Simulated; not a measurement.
Run, KAsO₂

input.yaml

```yaml
crystal:
  lattice:
    - [7.15886427, 0.0, 0.0]
    - [0.0, 7.48831238, 0.0]
    - [0.0, 0.0, 5.39770338]
  atoms:
    - { symbol: O, position: [0.2826, 0.0573, 0.25] }
    - { symbol: O, position: [0.7174, 0.9427, 0.75] }
    - { symbol: O, position: [0.2826, 0.4427, 0.75] }
    - { symbol: O, position: [0.7174, 0.5573, 0.25] }
    - { symbol: K, position: [0.3654, 0.4028, 0.25] }
    - { symbol: K, position: [0.6346, 0.5972, 0.75] }
    - { symbol: K, position: [0.3654, 0.0972, 0.75] }
    - { symbol: K, position: [0.6346, 0.9028, 0.25] }
    - { symbol: O, position: [0.2623, 0.75, 0.0] }
    - { symbol: O, position: [0.7377, 0.25, 0.5] }
    - { symbol: O, position: [0.7377, 0.25, 0.0] }
    - { symbol: O, position: [0.2623, 0.75, 0.5] }
    - { symbol: As, position: [0.14339, 0.87423, 0.25] }
    - { symbol: As, position: [0.85661, 0.12577, 0.75] }
    - { symbol: As, position: [0.14339, 0.62577, 0.75] }
    - { symbol: As, position: [0.85661, 0.37423, 0.25] }
  symmetry: { tolerance: 0.0003 }
kpoints:
  mp_grid: { grid: [4, 4, 5], shift: [0, 0, 0] }
magnetization:
  spin_polarized: false
scf:
  occupations: { method: gaussian, width: 0.0367 }
  lower_state_search: "off"
  max_iter: 200
hamiltonian:
  pseudopotentials: { kind: paw }
  xc: pbe
basis:
  ecutwfc: 420
  fft_grid_basis: typed
output:
  forces: true
  stress: true
  eigenvalues: true
  bader: true
  populations: true
  elf: true
  write_potential: true
  volumetric_format: npy
  dos:
    e_range: [-12, 8]
    de: 0.05
    projected: { site_lists: { As: [As], K: [K], O: [O] } }
checkpoint:
  read: saved_state
```

The run starts from an earlier solution of this cell. 

Parts of the output:

```
SCF iter   1: F=—  Δρ=6.06e-4  dr2=9.58e-4
SCF iter   2: F=—  Δρ=3.53e-4  dr2=2.18e-4
SCF iter   3: F=—  Δρ=1.66e-4  dr2=8.00e-5
SCF iter   4: F=—  Δρ=3.79e-5  dr2=5.69e-6
SCF iter   5: F=—  Δρ=9.01e-6  dr2=2.58e-7
SCF iter   6: F=-30119.9031 eV  Δρ=3.82e-6  dr2=5.13e-8
Free energy (F): -30119.9031 eV
Harris-Foulkes:  -30119.9031 eV  (|F-HF|=4.59e-8)
Internal energy: -30119.9031 eV  (E = F + TS)
E sigma→0 (E₀):  -30119.9031 eV
Fermi energy:    6.6432 eV
--- Per-component energies (eV) ---
  E_band       = -1688.1748
  E_kinetic    = 2833.9025
  E_local      = -14729.2468  (includes V_loc(G=0)·N_el)
  E_nonlocal   = -2236.3043
  E_hartree    = 6830.1634
  E_xc         = -1449.3781
  E_vxc        = -1731.6584  (∫ρ·V_xc dr)
  E_paw        = -11740.2453  (= ΣΔE_a)
  E_vpaw       = 514.7858  (= ΣTr[D̂ρ^β])
  E_aug_tail   = 0.0195  (compensation charges beyond the density's cutoff)
  E_ewald      = -9628.8140
  E_smearing   =  0.0000  (= −TS)
--- Forces (eV/Å), atoms counted from 1 ---
  atom   1  O      0.3436     0.3929     0.0000
  atom   2  O     -0.3436    -0.3929     0.0000
  atom   3  O      0.3436    -0.3929     0.0000
  atom   4  O     -0.3436     0.3929     0.0000
  atom   5  K     -0.0465     0.0182     0.0000
  atom   6  K      0.0465    -0.0182     0.0000
  atom   7  K     -0.0465    -0.0182     0.0000
  atom   8  K      0.0465     0.0182     0.0000
  atom   9  O      0.4226     0.0000     0.0000
  atom  10  O     -0.4226     0.0000     0.0000
  atom  11  O     -0.4226     0.0000     0.0000
  atom  12  O      0.4226     0.0000     0.0000
  atom  13  As    -0.7512     0.0545     0.0000
  atom  14  As     0.7512    -0.0545     0.0000
  atom  15  As    -0.7512    -0.0545     0.0000
  atom  16  As     0.7512     0.0545     0.0000
--- Stress (GPa, compression-positive) ---
        2.7086       0.0000       0.0000
        0.0000       3.2946       0.0000
        0.0000       0.0000       3.2884
  P = ⅓ Tr σ = 3.0972 GPa (30.972 kbar)
--- Bader charges: 16 sites ---
  site symbol  charge [e]  shift [e]
     0      O     -1.2483     0.0070
     1      O     -1.2483     0.0070
     2      O     -1.2483     0.0070
     3      O     -1.2483     0.0070
     4      K      0.8444     0.0000
     5      K      0.8444     0.0000
     6      K      0.8444     0.0000
     7      K      0.8444     0.0000
     8      O     -1.2081     0.0072
     9      O     -1.2081     0.0072
    10      O     -1.2081     0.0072
    11      O     -1.2081     0.0072
    12     As      1.6120     0.0142
    13     As      1.6120     0.0142
    14     As      1.6120     0.0142
    15     As      1.6120     0.0142
```

Absolute energies hang on the potentials; compare differences alone.

Origin: a database entry at a rescaled volume.

Run time: the run behind this (16 atoms in its input) took 3.4 min of wall time on one thread (processor not recorded). The program was a development build.
